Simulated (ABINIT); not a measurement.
Here is an ABINIT 10.8.3 (patched build) calculation.

run.abi

```
# Datasets: ground state, then fixed potential
ndtset 2

# Pseudopotentials
pp_dirpath "./"
pseudos "Si.upf, C.upf"

# Structure
acell 3*1.0 Angstrom
rprim
     0.0000000000     2.1790000000     2.1790000000
     2.1790000000     0.0000000000     2.1790000000
     2.1790000000     2.1790000000     0.0000000000
ntypat 2
znucl 14 6
natom 2
typat 1 2
xred
     0.0000000000     0.0000000000     0.0000000000
     0.7500000000     0.7500000000     0.7500000000

# Plane-wave basis
ecut 41.0

# Exchange and correlation
ixc 11

# Bands and occupations
occopt 3
tsmear 0.00183747

# SCF cycle
nstep 100

# Output
iomode 3
prtwf 0
prteig 0
prtebands 0
enunit 2
prtden1 1
prtvha1 1
prtvclmb1 1
prtpot1 1
prtelf1 1

# Dataset 1
kptopt1 1
ngkpt1 10 10 10
nshiftk1 1
shiftk1 0.0 0.0 0.0
nband1 8
tolvrs1 1.0e-10

# Dataset 2: bands along G-X-W-K-G-L-U-W-L-K
iscf2 -2
getden2 1
nband2 12
nbdbuf2 2
tolwfr2 1.0e-12
kptopt2 -9
ndivsm2 8
prteig2 1
kptbounds2
     0.0000000000     0.0000000000     0.0000000000
     0.5000000000     0.0000000000     0.5000000000
     0.5000000000     0.2500000000     0.7500000000
     0.3750000000     0.3750000000     0.7500000000
     0.0000000000     0.0000000000     0.0000000000
     0.5000000000     0.5000000000     0.5000000000
     0.6250000000     0.2500000000     0.6250000000
     0.5000000000     0.2500000000     0.7500000000
     0.5000000000     0.5000000000     0.5000000000
     0.3750000000     0.3750000000     0.7500000000
```

Potentials or basis: PseudoDojo NC SR PBE v0.4.1 standard.

The run is started by

```bash
$ abinit run.abi > log 2>&1
```

Predict the band gap along the path.

1.36 eV, indirect (least direct gap 4.55 eV).

What does it give for the pressure?

3.2 GPa.

Estimate the band gap on the k mesh.

1.36 eV, indirect (least direct gap 4.55 eV).

Levels at the corners of the path, in eV from the valence-band top:
| point | band 2 | band 3 | band 4 | band 5 | band 6 | band 7 |
| --- | --- | --- | --- | --- | --- | --- |
| Γ | 0.00 | 0.00 | 0.00 | 6.22 | 7.31 | 7.31 |
| X | -7.80 | -3.19 | -3.19 | 1.36 | 4.33 | 14.00 |
| W | -7.03 | -4.99 | -4.69 | 5.21 | 9.44 | 9.45 |
| K | -7.28 | -5.55 | -2.60 | 3.11 | 7.78 | 11.84 |
| Γ | 0.00 | 0.00 | 0.00 | 6.22 | 7.31 | 7.31 |
| L | -8.54 | -1.05 | -1.05 | 5.43 | 7.24 | 7.24 |
| U | -7.28 | -5.55 | -2.60 | 3.11 | 7.78 | 11.84 |
| W | -7.03 | -4.99 | -4.69 | 5.21 | 9.44 | 9.45 |
| L | -8.54 | -1.05 | -1.05 | 5.43 | 7.24 | 7.24 |
| K | -7.28 | -5.55 | -2.60 | 3.11 | 7.78 | 11.84 |

**Experimental background.**

From “Insight into the structural, elastic and electronic properties of a new orthorhombic 6O-SiC polytype”, 2020, pmc:7200658, for a bulk crystal of SiC: band gap 2.4 eV (indirect).

A measured gap of SiC is 2.4 eV (indirect; quoted in “Insight into the structural, elastic and electronic properties of a new orthorhombic 6O-SiC polytype”, 2020, pmc:7200658); the calculated 1.36 eV misses it by -1.04 eV. The value is that of PBE, without temperature or zero-point motion. Semilocal functionals fall short of measured gaps as a rule.

Timing: the PBE band structure behind this (2 atoms in its input) took 69 s of wall time on one thread of Arm Neoverse V1. The host was shared with other jobs.
